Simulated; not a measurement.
# LiHg: strain energy, fitted

LiHg, Pm-3m, a = 3.295 Å. The structure is a COD entry; whether it is the stable form wasn't checked. The program: r2SCAN, PAW, 500 eV, Γ-centred 12×12×12 mesh on 2 atoms, Gaussian smearing 0.10 eV; no spin polarisation. Series: equal strain along all axes, cell held, atoms fixed by symmetry; x is the strain in per cent. y is the free energy over the unstrained cell, V0 = 17.885 Å³/atom.

```tsv
x (%)	y (meV/atom)
-6.0	?
-4.0	35.32
-2.0	8.09
0.0	0.00
2.0	6.69
4.0	24.31
6.0	50.82
```

Question: Fit y = c2 x² + c3 x³ to the other rows, turn c2 into a modulus, and predict the missing energy.

Answer: Least squares on the rows shown. y = 1.8798 x² − 0.079240 x³. In eV per unit strain² c2 is 18.80; the stiffness is B for this strain (E = 9/2 B V0 ε², shape held): 2 × 18.80 × 160.2 / (9 × 17.885) = 37 GPa. At x = -6.0 the fit asked for gives 84.79 meV/atom. The run gave 86.77 meV/atom, so the fit is 1.98 meV/atom too low, 2.3 % of the span of the series, against an rms of 0.35 meV/atom on the fitted rows. The row lies outside the fitted range. With a term in x⁴ added, a fit to the same known rows predicts 87.87 meV/atom, a smaller miss on the other side.

Spin–orbit coupling is left out, which can shift energies with elements as heavy as these.

Run times: 7 of the runs behind this (r2SCAN single point; inputs of 2 atoms) took 2.5 to 4.6 s of wall time each (median 3.4 s), on one thread (processor not recorded). The program was a development build.
